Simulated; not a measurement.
Nb2O5:

```
CELL_PARAMETERS angstrom
6.50374 -1.92941 0.00000
6.50374 1.92941 0.00000
-0.05884 0.00000 4.01819
ATOMIC_POSITIONS crystal
Nb 0.14652 0.14652 0.06806
Nb 0.85348 0.85348 0.93194
O 0.31490 0.31490 0.99457
O 0.68510 0.68510 0.00543
O 0.00000 0.00000 0.00000
O 0.14904 0.14904 0.51563
O 0.85096 0.85096 0.48437
```

The cell comes from a database or a generator and needn't be the stable form of this composition.

| Property | Result |
| --- | --- |
| Program | unnamed code |
| Task | relaxation of cell and atoms |
| Functional | PBE |
| Potentials or basis | built-in PAW |
| Cutoff | 420 eV (not typed: the program's choice for these potentials) |
| k mesh | 5 × 5 × 5 |
| Occupations | fermi-dirac, width 0.05 eV |
| Spin | no spin polarisation |

At the start: volume 14.41 Å³/atom.

Where does the relaxation end?

It ends after 7 steps and the volume is 14.35 Å³/atom (-0.4 %); space group C2/m (No. 12, to 0.05 Å).

The path:
| step | energy change (eV) | largest force (eV/Å) | volume (Å³) |
| --- | --- | --- | --- |
| 1 | 0.0000 | 0.5331 | 100.84 |
| 2 | -0.0162 | 0.1659 | 100.14 |
| 3 | -0.0170 | 0.0974 | 100.22 |
| 4 | -0.0175 | 0.0273 | 100.38 |
| 5 | -0.0176 | 0.0269 | 100.43 |
| 6 | -0.0175 | 0.0030 | 100.47 |
| 7 | -0.0162 | 0.0029 | 100.47 |

Final structure:
```
CELL_PARAMETERS angstrom
6.48843 -1.92220 0.00982
6.48843 1.92220 0.00982
-0.05263 0.00000 4.02762
ATOMIC_POSITIONS crystal
Nb 0.14614 0.14614 0.06742
Nb 0.85386 0.85386 0.93258
O 0.31530 0.31530 0.99614
O 0.68470 0.68470 0.00386
O 0.00000 0.00000 0.00000
O 0.14770 0.14770 0.50890
O 0.85230 0.85230 0.49110
```

Caveat: the plane-wave basis is chosen anew once the cell has moved, so the energies of steps on either side of that aren't comparable; the pressure holds a Pulay correction of +0.6 GPa for the finite cutoff.

The PBE cell relaxation behind this (7 atoms in its input) needed 18 s of wall time on 4 threads of Arm Neoverse V1, with a peak memory of 0.49 GiB. Launch command: `dft run input.yaml --threads 4 --pin off --max-ram 11264MiB --backend cpu --events-out ev --progress --plain --runs-dir out`. The host was shared, and the program was a development build.
